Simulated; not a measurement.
# MnPt3 (Pm-3m): single point with PBEsol

Aim: the single point of MnPt3 with PBEsol.

Everything below comes from runs of the program. Logs are shortened: lines on timing, memory, paths and dates and some standing lists are left out, and cuts for length are marked.

**1. The cell of the first run**

Symmetry: Pm-3m, No. 221, cubic system. Conventional cell: a = 3.900 Å, b = 3.900 Å, c = 3.900 Å, α = 90.00°, β = 90.00°, γ = 90.00°. Pt (site symmetry 4/mmm) has 8 Pt at 2.76 Å and 4 Mn at 2.76 Å as nearest neighbours. Mn (site symmetry m-3m) is surrounded by 12 Pt at 2.76 Å.

**2. Single point, PBEsol, collinear spin, ferromagnetic start (strain_z_fixed_volume = 0)**

input.yaml reads:

```yaml
crystal:
  lattice:
    - [3.9, 0.0, 0.0]
    - [0.0, 3.9, 0.0]
    - [0.0, 0.0, 3.9]
  atoms:
    - { symbol: Pt, position: [0.5, 0.5, 0.0] }
    - { symbol: Pt, position: [0.5, 0.0, 0.5] }
    - { symbol: Pt, position: [0.0, 0.5, 0.5] }
    - { symbol: Mn, position: [0.0, 0.0, 0.0], spin: 4.0 }
kpoints:
  mp_grid: { grid: [7, 7, 7] }
scf:
  occupations: { method: fermi_dirac, width: 0.05 }
hamiltonian:
  xc: pbesol
  pseudopotentials: { kind: all_electron, lapw: { basis_error: 0.002 } }
magnetization:
  spin_polarized: true
output:
  forces: true
  stress: true
  eigenvalues: true
```

Potentials or basis: all-electron LAPW, scalar-relativistic.

Command:

```console
> dft run input.yaml --threads 4 --pin off --max-ram 12288MiB --backend cpu --events-out ev --progress --plain --runs-dir out
```

The program printed:

```text
Warning: RAYON_NUM_THREADS=4 ignored (pool sized by the plan → 4); use --threads N
LAPW: plane waves up to 8.166 Å⁻¹, error target 2.0e-3 eV per atom; small_component_spin mean_spin; Mn in spheres of 1.379 Å, 15 of its electrons in bands, Dirac shells []; Pt in spheres of 1.379 Å, 42 of its electrons in bands, Dirac shells [] (how accurate: hamiltonian.pseudopotentials.lapw.basis_error, Limitations)
Engine: dft, aarch64-unknown-linux-gnu
Pseudopotentials: kind: all_electron
Pseudopotential: Pt, LAPW, valence charge 42, lapw/all_electron/scalar/gaussian/Pt, Koelling and Harmon's equation, gaussian nucleus
Pseudopotential: Mn, LAPW, valence charge 15, lapw/all_electron/scalar/gaussian/Mn, Koelling and Harmon's equation, gaussian nucleus
Functional definition: PBEsol
  exchange = pbesol_x
  correlation = pbesol_c
Crystal: 4 atoms, lattice volume = 59.319 Å³
Basis set: ecut = 254.03239101554624 eV, 515 PW (Γ), exchange–correlation at level 2
Bands: 87, of which v1, the nominal top of the filled ones, is band 71 counted from 1 (70 counted from 0)
Symmetry: 48 space group operations
[... 42 lines left out ...]
  E_kinetic    = 1737925.272906
  E_xc         = -30054.698820
  E_electrostatic = -3241824.324992  (all electrons and nuclei)
  E_smearing   = -0.023872  (= −TS)
  E_closure    = 0.000000  (closes the sum)
  E_atoms      = -1533921.506253  (free atoms, spherical and without spin; not in F)
  Σ components = -1533953.774778   (vs F -1533953.774778, Δ=0.00e0)
  Basis errors (estimates in eV, not in F): energy 3.9e-4 per atom: plane waves 3.2e-4 (1.6e-4 summed), levels above the bands 1.0e-156, relativity 1.1e-7, radial functions 7.0e-5, core shells 1.2e-7; eigenvalues (radial functions only) 5.3e-6; not estimated: angular momenta, meshes, grids; target (lapw.basis_error) 2.0e-3; muffin-tin radii Mn 1.379 Å, Pt 1.379 Å
--- Forces (eV/Å), atoms counted from 1 ---
  atom   1  Pt     0.00000000     0.00000000     0.00000000
  atom   2  Pt     0.00000000     0.00000000     0.00000000
  atom   3  Pt     0.00000000     0.00000000     0.00000000
  atom   4  Mn    -0.00000000    -0.00000000     0.00000000
  max |Σ_I F_I| component: 8.94e-30 eV/Å
--- Stress (GPa, compression-positive) ---
       -4.890394      -0.000000       0.000000
       -0.000000      -4.890394       0.000000
        0.000000       0.000000      -4.890394
  P = ⅓ Tr σ = -4.8904 GPa (-48.904 kbar)
--- Band table (eV; the first three rows and the last of 40) ---
  k-point 0 ↑: bands = ["-277.5595", "-277.5595", "-277.5595", "-277.5595", "-277.5595", "-277.5595", "-277.5244", "-277.5244", "-277.5244", "-277.5160", "-277.5160", "-277.5160", "-277.5000", "-277.5000", "-277.5000", "-73.0051", "-72.9691", "-72.9691", "-55.1780", "-41.5177", "-41.5177", "-41.5177", "-41.5126", "-41.5105", "-41.5105", "-41.4846", "-41.4846", "-41.4846", "-41.4838", "-41.4838", "-41.4838", "-41.4633", "-41.4633", "-41.4633", "-41.4609", "-41.4609", "-41.4609", "-41.4603", "-41.4603", "-41.4603", "-27.3627", "-27.3627", "-27.3627", "-27.1224", "-27.1224", "-27.1224", "-27.0228", "-27.0228", "-27.0228", "-24.0371", "-24.0371", "-24.0371", "15.6958", "18.5287", "19.1408", "19.1408", "19.3481", "19.3481", "19.3481", "22.1845", "22.1845", "22.1845", "23.9426", "23.9426", "25.1596", "25.1596", "25.3585", "25.3585", "25.3585", "25.6458", "26.1009", "26.1009", "26.1009", "27.2269", "27.2269", "27.2269", "33.8783", "33.8783", "35.6456", "36.4923", "36.4923", "36.4923", "37.5880", "37.5880", "37.5880", "40.9558", "44.7256"]
  k-point 1 ↑: bands = ["-277.5595", "-277.5595", "-277.5595", "-277.5595", "-277.5595", "-277.5595", "-277.5244", "-277.5244", "-277.5244", "-277.5160", "-277.5160", "-277.5160", "-277.5000", "-277.5000", "-277.5000", "-73.0035", "-72.9706", "-72.9691", "-55.1780", "-41.5176", "-41.5176", "-41.5176", "-41.5125", "-41.5106", "-41.5105", "-41.4846", "-41.4845", "-41.4845", "-41.4839", "-41.4839", "-41.4839", "-41.4632", "-41.4632", "-41.4632", "-41.4609", "-41.4609", "-41.4609", "-41.4603", "-41.4603", "-41.4603", "-27.3534", "-27.3534", "-27.3467", "-27.1251", "-27.1251", "-27.1230", "-27.0400", "-27.0293", "-27.0293", "-24.0385", "-24.0376", "-24.0376", "15.9599", "18.6971", "19.2172", "19.3500", "19.4447", "19.5042", "19.5042", "22.0337", "22.2911", "22.2911", "23.7874", "23.9982", "24.5656", "24.5656", "24.9121", "25.0503", "25.3558", "25.4230", "25.4537", "25.4537", "26.0894", "26.1016", "28.5404", "28.5404", "33.7205", "34.0506", "36.3520", "36.5255", "36.5255", "36.9400", "37.0498", "37.7823", "37.7823", "41.2730", "44.5379"]
  k-point 2 ↑: bands = ["-277.5595", "-277.5595", "-277.5595", "-277.5595", "-277.5595", "-277.5595", "-277.5244", "-277.5244", "-277.5244", "-277.5160", "-277.5160", "-277.5160", "-277.5000", "-277.5000", "-277.5000", "-72.9992", "-72.9749", "-72.9690", "-55.1780", "-41.5176", "-41.5176", "-41.5176", "-41.5123", "-41.5108", "-41.5105", "-41.4846", "-41.4844", "-41.4844", "-41.4840", "-41.4840", "-41.4839", "-41.4632", "-41.4632", "-41.4632", "-41.4610", "-41.4608", "-41.4608", "-41.4604", "-41.4604", "-41.4603", "-27.3297", "-27.3297", "-27.3016", "-27.1345", "-27.1345", "-27.1246", "-27.0876", "-27.0435", "-27.0435", "-24.0416", "-24.0388", "-24.0388", "16.7075", "19.0884", "19.3891", "19.7108", "19.9146", "19.9646", "19.9646", "21.6482", "22.5616", "22.5616", "23.2224", "23.2224", "23.3538", "24.1275", "24.1483", "24.3352", "24.5268", "24.7244", "24.7244", "25.0603", "25.3504", "26.1030", "30.4305", "30.4305", "33.3652", "33.4895", "35.7164", "35.7164", "36.2918", "37.3437", "39.1187", "39.1187", "39.1750", "42.0901", "43.7699"]
  k-point 19 ↓: bands = ["-277.5430", "-277.5430", "-277.5430", "-277.5430", "-277.5430", "-277.5430", "-277.5050", "-277.5050", "-277.5050", "-277.5003", "-277.5003", "-277.5003", "-277.4891", "-277.4891", "-277.4891", "-72.8792", "-72.8774", "-72.8774", "-51.1407", "-41.4903", "-41.4903", "-41.4865", "-41.4864", "-41.4862", "-41.4862", "-41.4642", "-41.4642", "-41.4642", "-41.4612", "-41.4612", "-41.4612", "-41.4459", "-41.4441", "-41.4441", "-41.4356", "-41.4356", "-41.4356", "-41.4348", "-41.4348", "-41.4348", "-27.3706", "-27.1653", "-27.1642", "-27.1642", "-26.9601", "-26.9601", "-26.8868", "-26.8868", "-26.8856", "-20.0821", "-20.0815", "-20.0815", "18.8199", "19.0289", "19.0289", "19.1634", "21.7127", "21.7127", "21.9116", "22.4205", "22.8035", "22.8035", "23.4357", "23.4357", "24.2422", "24.4173", "24.4173", "25.1139", "25.8004", "26.4244", "26.4244", "27.4332", "27.4332", "27.9109", "27.9947", "27.9947", "31.5535", "31.5535", "32.2104", "34.1137", "40.5383", "40.6556", "40.7249", "40.7249", "44.1266", "44.1338", "44.1338"]
```

Run time: 25 s. Hardware: 4 threads of Arm Neoverse V1, shared host; peak memory 0.84 GiB.

What came out:

- Free energy: -1533953.7748 eV
- Pressure: -4.9 GPa
- Band gap on the k mesh: none (metal or under the smearing width)
- Net moment: 4.21 μB per cell
- Absolute moment: 4.42 μB per cell
- Site moments: Pt +0.14; Mn +3.81 μB

Levels at points of the mesh, in eV from the Fermi level:
Spin up:
```
           k point  band 69  band 70  band 71  band 72  band 73  band 74  band 75  band 76
(0.00, 0.00, 0.00)    -0.20     0.09     0.54     0.54     0.54     1.67     1.67     1.67
```
Spin down:
| k point | band 66 | band 67 | band 68 | band 69 | band 70 | band 71 |
| --- | --- | --- | --- | --- | --- | --- |
| (0.00, 0.00, 0.00) | 0.68 | 0.68 | 0.68 | 1.89 | 1.89 | 1.89 |
